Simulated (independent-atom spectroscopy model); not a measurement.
CaZnSO: X-ray fluorescence

Material: CaZnSO, density 3.58 g/cm³ (from a DFT-relaxed cell). Simulated primary fluorescence of a thick homogeneous sample (Sherman equation, xraylib cascade cross sections); no secondary enhancement or detector response. Only a fixed set of main lines is modelled (Kα, Kβ; from Sc Lℓ, Lη, Lα, Lβ1-4,6,15, Lγ1-3; from Gd Mα and Mβ, which are rough), and Siegbahn partners within 80 eV are merged at their weighted mean. Lines under 1 keV or 0.3 % are left out.

Conditions: 17.479 keV photons, incidence 30°, take-off 60° from the surface.

```
energy (keV)  assignment  relative intensity  depth (μm)
       3.690    Ca Kα1,2                 2.1         5.1
       4.013    Ca Kβ1,3                0.32         6.2
       8.631    Zn Kα1,2               100.0          19
       9.572    Zn Kβ1,3                16.0          22
```

The depth is the 1/e sampling depth of each line in this geometry.

No peak is listed for S, O: its lines are not excited, lie outside the range or fall under the cut.
